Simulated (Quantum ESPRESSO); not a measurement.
Runs of Quantum ESPRESSO 7.5 on Rh. The structure is cubic, space group Fm-3m (No. 225). Conventional cell: a = 3.796 Å, b = 3.796 Å, c = 3.796 Å, α = 90.00°, β = 90.00°, γ = 90.00°. Rh (site symmetry m-3m) is surrounded by 12 Rh at 2.68 Å. 

```csv
level,k mesh,symmetry,SCF threshold,form of the LDA correlation,gap on the mesh (eV),pressure (GPa)
SCAN,9 × 9 × 9,off,1e-08 Ry,-,none,-3.8
M06L,9 × 9 × 9,off,1e-08 Ry,-,none,4.7
r2SCAN,9 × 9 × 9,off,1e-08 Ry,-,none,-1.0
PBEsol,12 × 12 × 12,-,2e-10 Ry,-,none,-4.2
RPBE,12 × 12 × 12,-,2e-10 Ry,-,none,(b)
LDA,12 × 12 × 12,-,2e-10 Ry,PZ81,none,(a)
EV93PW91,12 × 12 × 12,-,2e-10 Ry,-,none,36.2
PBE,12 × 12 × 12,-,2e-10 Ry,-,none,7.3
```

Alike in all rows: task band structure; potentials or basis SG15 PBE 1.2; no spin polarisation; cell as given; cutoff (eV) 952; smearing fermi-dirac 0.05 eV.

Task: Fill in the values left out.

Result: (a) -11.3; (b) 12.8.

Caveats: the potentials were made for another functional, which shifts forces and pressure (some runs); the potentials were made for a functional far from this one (some runs); the pressure on the cell as given is tens of GPa (some runs).

A k mesh can miss the band edges, and the runs leave out spin-orbit coupling on Rh.

A gap of «none» marks a metal or a gap under the smearing width.

Cost: 8 timed runs behind this took 23 s to 5.5 min of wall time each (median 24 s), on one thread of Arm Neoverse V1. Of these: PBEsol band structure, 23 s; PBE band structure, 23 s; EV93PW91 band structure, 23 s; LDA band structure, 24 s; SCAN band structure, 4.8 min; M06L band structure, 5.5 min. The times give a sense of scale, and aren't a controlled comparison. The hosts were shared, so the times are rough.
